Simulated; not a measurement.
# Tl2S: a single-point run

Aim: a sound single-point run of Tl2S. The structure is shown as the input types it.

A COD entry behind a cell of this session may itself be a prediction, so a difference from it is no test against experiment.

Program: an electronic-structure code. Level of theory: density functional or hybrid calculation with the settings of its input, plane waves (as first typed). These are calculated values, not measurements.

1 further run of the same task is left out (it didn't finish).

## 1. The structure to begin with

It takes space group P-3m1 (No. 164, trigonal). The conventional cell has a = 4.170 Å, b = 4.170 Å, c = 5.958 Å, α = 90.00°, β = 90.00°, γ = 120.00°. Around Tl (site symmetry 3m) lie 3 S at 2.91 Å. S (site symmetry -3m) has 6 Tl at 2.91 Å as nearest neighbours.

Coordinates:

```
Tl S
1.0
     4.16994    0.00000    0.00000
    -2.08497    3.61127    0.00000
     0.00000    0.00000    5.95818
Tl S
2 1
Cartesian
  0.0000 2.4075 4.3180
  2.0850 1.2038 1.6402
  0.0000 0.0000 0.0000
```

## 2. Running it

File input.yaml:

```yaml
crystal:
  lattice:
    - [4.1699394604, 0.0, 0.0]
    - [-2.0849697302, 3.6112735049, 0.0]
    - [0.0, 0.0, 5.9581804604]
  atoms:
    - { symbol: Tl, position: [0.3333333333, 0.6666666667, 0.7247195904] }
    - { symbol: Tl, position: [0.6666666667, 0.3333333333, 0.2752804096] }
    - { symbol: S, position: [0.0, 0.0, 0.0] }
kpoints:
  mp_grid: { grid: [6, 6, 4] }
hamiltonian:
  xc: r2scan
scf:
  occupations: { method: fermi_dirac, width: 0.02 }
  n_extra_bands: 4
  mixing: { beta: 0.005 }
  max_iter: 63
output:
  forces: true
  stress: true
  eigenvalues: true
```

Launch:

```
dft run input.yaml --threads 4 --pin off --max-ram 3686MiB --backend cpu --events-out ev --progress --plain --runs-dir out
```

Q: Will this input give a usable result? If not, why, and what should change?

This run ends as converged. Convergence says nothing about whether the input makes sense.

Look at the input: scf.mixing.beta is 0.005. What could go wrong: mixing too weak. Here it converged all the same; such a setting changes the road, not the converged state.

Run again and compare: delete scf.mixing.beta (the default then holds).

Time and hardware: of two timed runs behind this (inputs of 3 atoms), the shorter needed 4.1 s of wall time and the longer 4.6 s, on 4 threads of Arm Neoverse N1. For example: r2SCAN single point, 4.6 s. The hosts were shared, so the times are rough. The program was a development build.
